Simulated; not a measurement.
InGa$_{3}$N$_{4}$: a faulty run and its cure

Someone meant to compute InGa$_{3}$N$_{4}$ with PBE, plane waves and PAW and wrote this input.

```yaml
crystal:
  lattice:
    - [3.3056061984, 0.0, 0.0]
    - [-1.6528030992, 2.8627389427, 0.0]
    - [0.0, 0.0, 10.825164]
  atoms:
    - { symbol: In, position: [0.0, 0.0, 0.998534] }
    - { symbol: Ga, position: [0.6666666667, 0.3333333333, 0.259491] }
    - { symbol: Ga, position: [0.6666666667, 0.3333333333, 0.738009] }
    - { symbol: Ga, position: [0.0, 0.0, 0.498224] }
    - { symbol: "N", position: [0.6666666667, 0.3333333333, 0.079963] }
    - { symbol: "N", position: [0.6666666667, 0.3333333333, 0.555965] }
    - { symbol: "N", position: [0.0, 0.0, 0.316436] }
    - { symbol: "N", position: [0.0, 0.0, 0.795179] }
basis:
  ecutwfc: 420
kpoints:
  mp_grid: { grid: [12, 12, 4] }
hamiltonian:
  xc: pbe
scf:
  occupations: { method: gaussian, width: 0.02 }
  max_iter: 12
  convergence: { dr2_threshold: "1e-19 eV" }
output:
  forces: true
  stress: true
  eigenvalues: true
```

Command:

```bash
dft run input.yaml --threads 2 --pin off --max-ram 5120MiB --backend cpu --events-out ev --progress --plain --runs-dir out
```

Output, shortened (HF is the Harris–Foulkes energy, dr2 the density residual in eV):

```text
Pseudopotential: In, paw, valence charge 13, recommended cutoff 420 eV (normal)
Pseudopotential: Ga, paw, valence charge 13, recommended cutoff 420 eV (normal)
Pseudopotential: N, paw, valence charge 5, recommended cutoff 420 eV (normal)
Crystal: 8 atoms, lattice volume = 102.439 Å³
Basis set: ecut = 420 eV, 2041 PW (Γ), exchange–correlation on 48×48×150 points (8 copies of the dense FFT grid, shifted against one another)
Bands: 44, of which v1, the nominal top of the filled ones, is band 36 counted from 1 (35 counted from 0)
Symmetry: 6 space group operations
Space group: P3m1 (ITA 156), of the structure as read, at distance tolerance 4.7e-5 Å
k-points: 69 of 576 (time reversal used)
Initial density: superposition of atomic densities, corrected by the library's trained network
SCF iter   1: HF=-18484.916715 eV  Δρ=2.21e-3  dr2=8.09e-3
SCF iter   2: HF=-18484.915919 eV  Δρ=8.87e-4  dr2=8.06e-4
SCF iter   3: HF=-18484.915993 eV  Δρ=4.31e-4  dr2=2.72e-4
automatic band count: iteration 3 solves 43 bands in place of 44: the levels show a gap, and the empty bands left out lie too high to hold charge; the band table lists the bands solved (type scf.n_extra_bands for more)
SCF iter   4: HF=-18484.916058 eV  Δρ=1.37e-4  dr2=2.44e-5
   ...
SCF iter  10: HF=-18484.916072 eV  Δρ=3.87e-7  dr2=1.37e-10
SCF iter  11: HF=-18484.916072 eV  Δρ=2.27e-7  dr2=5.33e-11
SCF iter  12: HF=-18484.916072 eV  Δρ=5.34e-8  dr2=2.74e-12
automatic band count: iteration 12 solves 44 bands in place of 43: the SCF can't look for a level among the bands left out, or has no iteration left to take one in, so it keeps every band
Error: did not converge after 12 iterations: dr2 = 2.74e-12 (threshold 1.00e-19), under the density mixer `msr1`, which `scf.mixing.algorithm: auto` chose by the deck's other keys (type `scf.mixing.algorithm: msr1` to keep it); raise `scf.max_iter`, which need not help a stalled SCF …
```

Question: Which fault does the input hold?
A. An SCF threshold too tight for the iterations allowed
B. A cutoff far under the potentials' need
C. A total moment locked at a wrong value
D. Starting moments without spin polarisation
E. Starting moments far too small

Answer: A. The residual can't fall so far within the iterations allowed. The cure is the default threshold.

The change to the input:

```diff
 scf:
-  max_iter: 12
-  convergence: { dr2_threshold: "1e-19 eV" }
```

Result of the mended run: a gap on the mesh of 0.59 eV, a largest force of 0.061 eV/Å.

The mended run took 31 s on 2 threads of Intel(R) Xeon(R) Processor @ 2.50GHz (Skylake/Cascade Lake) (shared host), peak memory 0.55 GiB.